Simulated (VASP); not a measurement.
# Sc3H2 in VASP: notebook

Runs on Sc3H2. Level: PBEsol. Tasks: single point.

Everything below comes from runs of VASP 6.6.1. Logs are shortened: lines on timing, memory, paths and dates and some standing lists are left out, and cuts for length are marked.

**1. The slab as given**

The cell holds a slab with vacuum, 5 atoms: a = 3.219 Å, b = 3.219 Å, c = 24.256 Å, α = 90.00°, β = 90.00°, γ = 120.00°.

**2. Single point, PBEsol**

INCAR

```
PREC     = Accurate       # precision mode
ENCUT    = 520            # plane-wave cutoff, eV
EDIFF    = 1E-6           # SCF threshold, eV
ISMEAR   = 0              # smearing method
SIGMA    = 0.1            # smearing width, eV
LREAL    = False          # projectors in reciprocal space
LASPH    = True           # aspherical terms in the spheres
NELM     = 100            # most SCF steps
ALGO     = Fast           # electronic algorithm
ISIF     = 2              # what is computed and relaxed
LWAVE    = False          # write WAVECAR
LCHARG   = False          # write CHGCAR
LDIPOL   = True         
IDIPOL   = 3            
DIPOL    = 0.5 0.5 0.505
GGA      = PS             # functional
NBANDS   = 26             # bands
```

KPOINTS

```
regular mesh
0
Gamma
  9 9 1
```

POSCAR

```
Sc3H2
1.0
    3.2186815774      0.0000000000      0.0000000000
   -1.6093407887      2.7874600127      0.0000000000
    0.0000000000      0.0000000000     24.2560850061
Sc H
3 2
Direct
    0.6666666667      0.3333333333      0.3504275318
    0.3366240773      0.6660625976      0.4579886576
    0.0043993280     -0.0007820820      0.5664764694
   -0.3291072967      0.3325622264      0.6062559028
   -0.6624067973     -0.3340854059      0.5415483528
```

Potentials or basis: VASP PAW PBE potentials, release 64 (Sc_sv, H).

On the command line:

```
$ cat potpaw_PBE.64/Sc_sv/POTCAR potpaw_PBE.64/H/POTCAR > POTCAR
$ mpirun -np 1 vasp_std > vasp.out
```

OUTCAR:

```text
PREC = Accurate
   ENCUT = 520
   EDIFF = 1E-6
   ISMEAR = 0
   LREAL = False
   LASPH = True
   NELM = 100
   ISIF = 2
   GGA = PS

 ion  position               nearest neighbor table
   1  0.667  0.333  0.350-   2 3.20   2 3.20   2 3.21
   2  0.337  0.666  0.458-   5 2.03   1 3.20   1 3.20   1 3.21   3 3.22   3 3.22   3 3.22
   3  0.004  0.999  0.566-   5 1.95   5 1.95   5 1.95   4 2.09   4 2.09   4 2.09   2 3.22   2 3.22
                             2 3.22
   4  0.671  0.333  0.606-   3 2.09   3 2.09   3 2.09
   5  0.338  0.666  0.542-   3 1.95   3 1.95   3 1.95   2 2.03

  LATTYP: Found a hexagonal cell.
 ALAT       =     3.2186815774
 C/A-ratio  =     7.5360312671

  Lattice vectors:

 A1 = (   3.2186815774,   0.0000000000,   0.0000000000)
 A2 = (  -1.6093407887,   2.7874600127,   0.0000000000)
 A3 = (   0.0000000000,   0.0000000000,  24.2560850061)

Analysis of symmetry for initial positions (statically):
=====================================================================
 Subroutine PRICEL returns:
 Original cell was already a primitive cell.

 Routine SETGRP: Setting up the symmetry group for a
 hexagonal supercell.

 Subroutine GETGRP returns: Found  1 space group operations
 (whereof  1 operations were pure point group operations)
 out of a pool of 24 trial point group operations.

The static configuration has the point symmetry C_1 .

Analysis of symmetry for dynamics (positions and initial velocities):
=====================================================================
 Subroutine PRICEL returns:
 Original cell was already a primitive cell.

 Routine SETGRP: Setting up the symmetry group for a
 hexagonal supercell.

 Subroutine GETGRP returns: Found  1 space group operations
 (whereof  1 operations were pure point group operations)
 out of a pool of 24 trial point group operations.

The dynamic configuration has the point symmetry C_1 .

 Subroutine INISYM returns: Found  1 space group operations
 (whereof  1 operations are pure point group operations),
 and found     1 'primitive' translations

----------------------------------------------------------------------------------------

                                     Primitive cell

  volume of cell :     217.6243

  direct lattice vectors                    reciprocal lattice vectors
     3.218681577  0.000000000  0.000000000     0.310686216  0.179374770  0.000000000
    -1.609340789  2.787460013  0.000000000     0.000000000  0.358749541  0.000000000
     0.000000000  0.000000000 24.256085006     0.000000000  0.000000000  0.041226768

  length of vectors
     3.218681577  3.218681577 24.256085006     0.358749541  0.358749541  0.041226768

  position of ions in fractional coordinates (direct lattice)
     0.666666667  0.333333333  0.350427532
     0.336624077  0.666062598  0.457988658
     0.004399328  0.999217918  0.566476469
     0.670892703  0.332562226  0.606255903
     0.337593203  0.665914594  0.541548353

  ion indices of the primitive-cell ions
   primitive index   ion index
                 1           1
                 2           2
                 3           3
                 4           4
                 5           5

----------------------------------------------------------------------------------------

 KPOINTS: regular mesh

Automatic generation of k-mesh.
 Grid dimensions read from file:
 generate k-points for:    9    9    1

 Generating k-lattice:

  Cartesian coordinates                     Fractional coordinates (reciprocal lattice)
     0.034520691  0.019930530  0.000000000     0.111111111 -0.000000000  0.000000000
     0.000000000  0.039861060  0.000000000     0.000000000  0.111111111  0.000000000
     0.000000000  0.000000000  0.041226768     0.000000000  0.000000000  1.000000000

  Length of vectors
     0.039861060  0.039861060  0.041226768

  Shift w.r.t. Gamma in fractional coordinates (k-lattice)
     0.000000000  0.000000000  0.000000000

 Subroutine IBZKPT returns following result:
 ===========================================

 Found     41 irreducible k-points:

 Following reciprocal coordinates:
            Coordinates               Weight
  0.000000  0.000000  0.000000      1.000000
  0.111111  0.000000  0.000000      2.000000
  0.000000  0.111111  0.000000      2.000000
 -0.111111  0.111111  0.000000      2.000000
  0.222222  0.000000  0.000000      2.000000
  0.000000  0.222222  0.000000      2.000000
[... 16 lines left out ...]
  0.333333  0.111111  0.000000      2.000000
 -0.111111  0.444444  0.000000      2.000000
 [... further k-points ...]
   k-points           NKPTS =     41   k-points in BZ     NKDIM =     41   number of bands    NBANDS=     26
   number of dos      NEDOS =    301   number of ions     NIONS =      5
   total plane-waves  NPLWV = 103680
   dimension x,y,z NGX =    24 NGY =   24 NGZ =  180
   dimension x,y,z NGXF=    48 NGYF=   48 NGZF=  360
   ions per type =               3   2
   NGX,Y,Z   is equivalent  to a cutoff of  12.40, 12.40, 12.34 a.u.
   NGXF,Y,Z  is equivalent  to a cutoff of  24.79, 24.79, 24.67 a.u.
 SYSTEM =  unknown system
   PREC   = accura    normal or accurate (medium, high low for compatibility)
   ISTART =      0    job   : 0-new  1-cont  2-samecut
   ICHARG =      2    charge: 1-file 2-atom 10-const
   ISPIN  =      1    spin polarized calculation?
   LNONCOLLINEAR =      F non collinear calculations
   LSORBIT =      F    spin-orbit coupling
   LASPH  =      T    aspherical Exc in radial PAW
   ENCUT  =  520.0 eV  38.22 Ry    6.18 a.u.   5.98  5.98 45.10*2*pi/ulx,y,z
   NELM   =    100;   NELMIN=  2; NELMDL= -5     # of ELM steps
   EDIFF  = 0.1E-05   stopping-criterion for ELM
   LREAL  =      F    real-space projection
   EDIFFG = 0.1E-04   stopping-criterion for IOM
   NSW    =      0    number of steps for IOM
   IBRION =     -1    ionic relax: 0-MD 1-quasi-New 2-CG
   NFREE  =      0    steps in history (QN), initial steepest desc. (CG)
   ISIF   =      2    stress and relaxation
   ISYM   =      2    0-nonsym 1-usesym 2-fastsym
   POTIM  = 0.5000    time-step for ionic-motion
   TEBEG  =    0.0;   TEEND  =   0.0 temperature during run
   PSTRESS=    0.0 pullay stress
   NELECT =      35.0000    total number of electrons
   NUPDOWN=      -1.0000    fix difference up-down
   EMIN   =  10.00;   EMAX   =-10.00  energy-range for DOS
   EFERMI =   0.00;   METHOD = LEGACY
   ISMEAR =     0;   SIGMA  =   0.10  broadening in eV -4-tet -1-fermi 0-gaus
   EFERMI_NEDOS =   21; number of points for ismear=-14 and -15
   IALGO  =     68    algorithm
   IMIX   =      4    mixing-type and parameters
     AMIX     =   0.40;   BMIX     =  1.00
     AMIX_MAG =   1.60;   BMIX_MAG =  1.00
  volume/ion in A,a.u.               =      43.52       293.72
  Fermi-wavevector in a.u.,A,eV,Ry     =   0.890284  1.682392 10.784045  0.792605
  Thomas-Fermi vector in A             =   2.011954
   LORBIT       =      0    0 simple, 1 ext, 2 COOP (PROOUT), +10 PAW based schemes
   GGA     = PS    functional components
   LHFCALC =     F    Hartree Fock is set to
   AEXX    =    0.0000 exact exchange contribution
   IVDW    =     0    specifies the selected vdW correction
   LEPSILON=     F    determine dielectric tensor
   LRPA    =     F    only Hartree local field effects (RPA)
 non-spin polarized calculation
 RMM-DIIS sequential band-by-band and
 Gauss-broadening in eV      SIGMA  =   0.10
  energy-cutoff  :      520.00
  volume of cell :      217.62
 maximum number of plane-waves:      5934
   NGX = 11   NGY = 11   NGZ = 91

 dipolmoment           0.000000      0.000000      0.000182 electrons x Angstroem

 number of electron      34.9999995 magnetization

 dipolmoment           0.000000      0.000000     -0.000665 electrons x Angstroem

 Free energy of the ion-electron system (eV)
  ---------------------------------------------------
  ext. energy  EPLUGINS =         0.00000000
  ---------------------------------------------------
  free energy    TOTEN  =       -27.13772951 eV

  energy without entropy =      -27.11679798  energy(sigma->0) =      -27.12726374

 E-fermi :  -0.9862     XC(G=0):  -4.1810

 val. band max:       -0.9864809376   @ k =   0.3333   0.3333   0.0000
 cond. band min:      -0.9701704607   @ k =  -0.2222   0.4444   0.0000
 fundamental gap:      0.0163104769
 Fermi energy:        -0.9861503561

 k-point     1 :       0.0000    0.0000    0.0000
  band No.  band energies     occupation
      1     -50.4444      2.00000
      2     -50.3396      2.00000
      3     -49.9452      2.00000
      4     -29.2746      2.00000
      5     -29.1877      2.00000
      6     -28.9485      2.00000
[... 18 lines left out ...]
     25       0.7956      0.00000
     26       1.9164      0.00000

 k-point     2 :       0.1111    0.0000    0.0000
  band No.  band energies     occupation
      1     -50.4387      2.00000
      2     -50.3332      2.00000
      3     -49.9397      2.00000
      4     -29.2653      2.00000
      5     -29.1802      2.00000
      6     -28.9915      2.00000
[... 18 lines left out ...]
     25       0.9371      0.00000
     26       1.6458      0.00000

 k-point     3 :       0.0000    0.1111    0.0000
  band No.  band energies     occupation
      1     -50.4387      2.00000
      2     -50.3332      2.00000
      3     -49.9397      2.00000
      4     -29.2652      2.00000
      5     -29.1802      2.00000
      6     -28.9914      2.00000
[... 572 lines left out ...]
 k-point    23 :       0.3333    0.1111    0.0000
  band No.  band energies     occupation
      1     -50.3998      2.00000
      2     -50.2887      2.00000
      3     -49.9021      2.00000
      4     -29.2582      2.00000
      5     -29.2249      2.00000
      6     -29.2068      2.00000
[... 18 lines left out ...]
     25       1.7671      0.00000
     26       2.2129      0.00000

 k-point    24 :      -0.1111    0.4444    0.0000
  band No.  band energies     occupation
      1     -50.3998      2.00000
      2     -50.2887      2.00000
      3     -49.9021      2.00000
      4     -29.2582      2.00000
      5     -29.2249      2.00000
      6     -29.2069      2.00000
[... 18 lines left out ...]
     25       1.7651      0.00000
     26       2.2118      0.00000

 [... further k-points ...]

------------------------ aborting loop because EDIFF is reached ----------------------------------------

 vacuum level on the upper side and lower side of the slab       (xc-potential included)        -0.100        -0.001

  FORCE on cell =-STRESS in cart. coord.  units (eV):
  Direction    XX          YY          ZZ          XY          YZ          ZX
  --------------------------------------------------------------------------------------
  -------------------------------------------------------------------------------------
  Total        0.3814164      0.3760203      0.0321902     -0.0192193      0.0046763     -0.0310885
  in kB        2.8080354      2.7683090      0.2369882     -0.1414946      0.0344277     -0.2288776
  external PRESSURE =       1.9377775 kB  Pullay stress =       0.0000000 kB

 VOLUME and BASIS-vectors are now :
 -----------------------------------------------------------------------------
  energy-cutoff  :      520.00
  volume of cell :      217.62
      direct lattice vectors                 reciprocal lattice vectors
     3.218681577  0.000000000  0.000000000     0.310686216  0.179374770  0.000000000
    -1.609340789  2.787460013  0.000000000     0.000000000  0.358749541  0.000000000
     0.000000000  0.000000000 24.256085006     0.000000000  0.000000000  0.041226768

 POSITION                                       TOTAL-FORCE (eV/Angst)
 -----------------------------------------------------------------------------------
      1.60934      0.92915      8.50000         0.008183     -0.001218     -0.006482
      0.01156      1.85662     11.10901        -0.004425      0.000725     -0.016783
     -1.59392      2.78528     13.74050        -0.006404      0.000793      0.016604
      1.62418      0.92700     14.70539         0.001314      0.000004      0.010486
      0.01492      1.85621     13.13584         0.001333     -0.000304     -0.003825
 -----------------------------------------------------------------------------------
    total drift:                                0.000807     -0.000146      0.000898

  FREE ENERGIE OF THE ION-ELECTRON SYSTEM (eV)
  ---------------------------------------------------
  free  energy   TOTEN  =       -27.1377295115 eV

  energy  without entropy=      -27.1167979783  energy(sigma->0) =      -27.12726374

 vacuum level on the upper side and lower side of the slab         2.665         2.679
```

It took 8.8 min on 1 thread of AMD EPYC 7R13 (Zen 3), shared host; peak memory 0.39 GiB.

Results:

```
Free energy            : -27.1377 eV
Largest force          : 0.018 eV/Å
Band gap on the k mesh : none (metal or under the smearing width)
```

Forces in eV/Å, atoms in the order of the input:
```
Sc   0.008 -0.001 -0.006
Sc  -0.004  0.001 -0.017
Sc  -0.006  0.001  0.017
H    0.001  0.000  0.010
H    0.001  0.000 -0.004
```

Caveat: the PAW data sets were made with another functional, which shifts forces and pressure a little.

**3. Single point, PBEsol**

INCAR

```
SYSTEM = Sc3H2
PREC     = Accurate       ! precision mode
ENCUT    = 520            ! plane-wave cutoff, eV
EDIFF    = 1E-6           ! SCF threshold, eV
ISMEAR   = 0              ! smearing method
SIGMA    = 0.1            ! smearing width, eV
LREAL    = .False.        ! projectors in reciprocal space
LASPH    = .True.         ! aspherical terms in the spheres
NELM     = 100            ! most SCF steps
ALGO     = Fast           ! electronic algorithm
ISIF     = 2              ! what is computed and relaxed
LWAVE    = .False.        ! write WAVECAR
LCHARG   = .True.         ! write CHGCAR
LDIPOL   = .True.       
IDIPOL   = 3            
DIPOL    = 0.5 0.5 0.505
GGA      = PS             ! functional
LELF     = .True.         ! ELF
LVHAR    = .True.       
LVACPOTAV= .True.       
NBANDS   = 26             ! bands
```

KPOINTS

```
Automatic mesh
0
Gamma
  9 9 1
  0 0 0
```

POSCAR

```
Sc3H2
1.0
    3.2186815774      0.0000000000      0.0000000000
   -1.6093407887      2.7874600127      0.0000000000
    0.0000000000      0.0000000000     24.2560850061
Sc H
3 2
Direct
    0.6666666667      0.3333333333      0.3504275318
    0.3315108135      0.6647654553      0.4580108922
   -0.0029230502     -0.0028405618      0.5665656191
    0.3304223142      0.6638322431      0.5416009863
    0.6635873881      1.3303826480      0.6064203544
```

Potentials or basis: VASP PAW PBE potentials, release 64 (Sc_sv, H).

On the command line:

```
$ cat potpaw_PBE.64/Sc_sv/POTCAR potpaw_PBE.64/H/POTCAR > POTCAR
$ mpirun -np 1 vasp_std > vasp.out
```

Wall time 7.2 min (1 thread of AMD EPYC 7R13 (Zen 3), shared host); peak memory 0.39 GiB.

Results (log left out):

```
Free energy                     : -27.1378 eV
Largest force                   : 0.017 eV/Å
Band gap on the k mesh          : none (metal or under the smearing width)
Work function of the upper face : 3.66 eV
Work function of the lower face : 3.67 eV
```

Forces in eV/Å, atoms in the order of the input:
```
Sc  -0.002 -0.004 -0.005
Sc   0.000  0.001 -0.012
Sc   0.000  0.001  0.017
H    0.000  0.001 -0.004
H    0.001  0.001  0.004
```

Levels at points of the mesh, in eV from the Fermi level:
```
           k point  band 14  band 15  band 16  band 17  band 18  band 19  band 20  band 21  band 22  band 23
(0.00, 0.00, 0.00)    -4.51    -3.45    -2.36     0.06     0.42     1.13     1.13     1.13     1.54     1.54
```

Caveat: the PAW data sets were made with another functional, which shifts forces and pressure a little.

**4. Single point, PBEsol**

INCAR

```
ALGO = Normal
EDIFF = 1E-7
ENCUT = 520
GGA = PS
ISIF = 2
ISMEAR = 0
LASPH = T
LCHARG = F
LREAL = F
LWAVE = F
NBANDS = 12
NELM = 60
PREC = Accurate
SIGMA = 0.1
```

KPOINTS

```
k-points
0
Gamma
  6 6 6
```

POSCAR

```
Sc
1.0
    0.0000000000      2.2705000000      2.2705000000
    2.2705000000      0.0000000000      2.2705000000
    2.2705000000      2.2705000000      0.0000000000
Sc
1
Direct
    0.0000000000      0.0000000000      0.0000000000
```

Potentials or basis: VASP PAW PBE potentials, release 64 (Sc_sv).

On the command line:

```
$ cat potpaw_PBE.64/Sc_sv/POTCAR > POTCAR
$ mpirun -np 1 vasp_std > vasp.out
```

OUTCAR:

```text
EDIFF = 1E-7
   ENCUT = 520
   GGA = PS
   ISIF = 2
   ISMEAR = 0
   LASPH = T
   LREAL = F
   NELM = 60
   PREC = Accurate

 ion  position               nearest neighbor table
   1  0.000  0.000  0.000-

  LATTYP: Found a face centered cubic cell.
 ALAT       =     4.5410000000

  Lattice vectors:

 A1 = (   0.0000000000,   2.2705000000,   2.2705000000)
 A2 = (   2.2705000000,   0.0000000000,   2.2705000000)
 A3 = (   2.2705000000,   2.2705000000,   0.0000000000)

[... 409 lines left out ...]
     12      12.4648      0.00000

------------------------ aborting loop because EDIFF is reached ----------------------------------------

  FORCE on cell =-STRESS in cart. coord.  units (eV):
  Direction    XX          YY          ZZ          XY          YZ          ZX
  --------------------------------------------------------------------------------------
  -------------------------------------------------------------------------------------
  Total        0.0960354      0.0960354      0.0960354      0.0000000      0.0000000      0.0000000
  in kB        6.5727572      6.5727572      6.5727572      0.0000000      0.0000000      0.0000000
  external PRESSURE =       6.5727572 kB  Pullay stress =       0.0000000 kB

 VOLUME and BASIS-vectors are now :
 -----------------------------------------------------------------------------
  energy-cutoff  :      520.00
  volume of cell :       23.41
      direct lattice vectors                 reciprocal lattice vectors
     0.000000000  2.270500000  2.270500000    -0.220215811  0.220215811  0.220215811
     2.270500000  0.000000000  2.270500000     0.220215811 -0.220215811  0.220215811
     2.270500000  2.270500000  0.000000000     0.220215811  0.220215811 -0.220215811

 POSITION                                       TOTAL-FORCE (eV/Angst)
 -----------------------------------------------------------------------------------
      0.00000      0.00000      0.00000        -0.000000     -0.000000      0.000000
 -----------------------------------------------------------------------------------
    total drift:                                0.000000      0.000000     -0.000000

  FREE ENERGIE OF THE ION-ELECTRON SYSTEM (eV)
  ---------------------------------------------------
  free  energy   TOTEN  =        -6.5711633446 eV

  energy  without entropy=       -6.5619732555  energy(sigma->0) =       -6.56656830
```

Run time: 2.3 s. Hardware: 1 thread of Intel Xeon 6975P-C (Granite Rapids), shared host; peak memory 0.13 GiB.

Results:

- Free energy: -6.5712 eV
- Pressure: 0.7 GPa
- Band gap on the k mesh: none (metal or under the smearing width)

Levels at points of the mesh, in eV from the Fermi level:
```csv
k point,band 2,band 3,band 4,band 5,band 6,band 7,band 8,band 9
"(0.00, 0.00, 0.00)",-27.55,-27.55,-27.55,-5.27,1.66,1.66,1.66,3.14
"(0.50, 0.00, 0.00)",-28.03,-27.61,-27.61,-1.82,0.37,1.54,1.54,4.10
"(0.50, 0.50, 0.00)",-28.00,-27.72,-27.72,-1.61,-0.69,2.13,4.10,4.36
```

Caveat: the k mesh is coarse (spacing up to 0.40 Å⁻¹), so the values aren't converged; the PAW data sets were made with another functional, which shifts forces and pressure a little.
